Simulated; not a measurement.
GeSe, space group Fm-3m, the levels without and with spin-orbit coupling

With the Python package of the program (0.2.0).

At the Python prompt:
```pycon
>>> import dft as az
>>> from pymatgen.core import Lattice, Structure
>>> from pymatgen.io.ase import AseAtomsAdaptor
>>> KMESH = (6, 6, 6)
>>> OCCUPATIONS = "fixed"
>>> XC = "lda"
>>> pmg_structure = Structure(
...     Lattice([(0.0, 2.808454, 2.808454), (2.808454, 0.0, 2.808454), (2.808454, 2.808454, 0.0)]),
...     ["Ge", "Se"],
...     [
...         (0.0, 0.0, 0.0),
...         (0.5, 0.5, 0.5),
...     ],
... )
>>> gese = az.Crystal.from_ase(AseAtomsAdaptor.get_atoms(pmg_structure))
>>> gese.resolved().tree()["lattice"]
((0.0, 2.808454, 2.808454), (2.808454, 0.0, 2.808454), (2.808454, 2.808454, 0.0))
>>> calc = (
...     gese.calculation()
...     .kpoints(*KMESH)
...     .occupations(OCCUPATIONS)
...     .functional(XC)
...     .band_table()  # levels at the mesh points
... )
>>> for label, variant in (("scalar-relativistic", calc), ("spin-orbit", calc.spin(soc=True))):
...     rep = variant.run(threads=1, pin="off").report
...     zero = rep["band_edges_ev"][0] if rep.get("band_edges_ev") else rep["fermi_energy_ev"]
...     near = [round(e - zero, 3) for e in rep["eigenvalues_ev"][0] if abs(e - zero) < 4]
...     print(label)
...     print("  band edges (eV):", [round(e, 3) for e in rep.get("band_edges_ev") or []] or "none reported")
...     print("  levels at k =", rep["kpoints_frac"][0], "within 4 eV of the zero:", near)
...
DeckWarning: basis.ecutwfc = 420 eV, auto-derived from the records' recommended cutoffs: set by Ge (normal level)
scalar-relativistic
  band edges (eV): [9.297, 9.454]
  levels at k = [0.0, 0.0, 0.0] within 4 eV of the zero: [-2.241, -2.241, -2.241]
spin-orbit
  band edges (eV): [9.283, 9.464]
  levels at k = [0.0, 0.0, 0.0] within 4 eV of the zero: [-2.501, -2.501, -2.095, -2.095, -2.095, -2.095, 3.803, 3.803]
```

Reading the output:
- The computed bands are complete only to about 4.7 eV above the Fermi level.
- This cell is a computed structure, which may not be the phase found in nature.
- Levels are Kohn-Sham eigenvalues on this mesh.
- Warnings are shown shortened and without file and line.
- With spin-orbit coupling each level holds one electron and, with inversion or at time-reversal points, comes in pairs; a window in energy can cut a split set.
- Finished in 5.8 s on 1 thread of Arm Neoverse V1, on a shared host, peak memory 0.57 GiB.
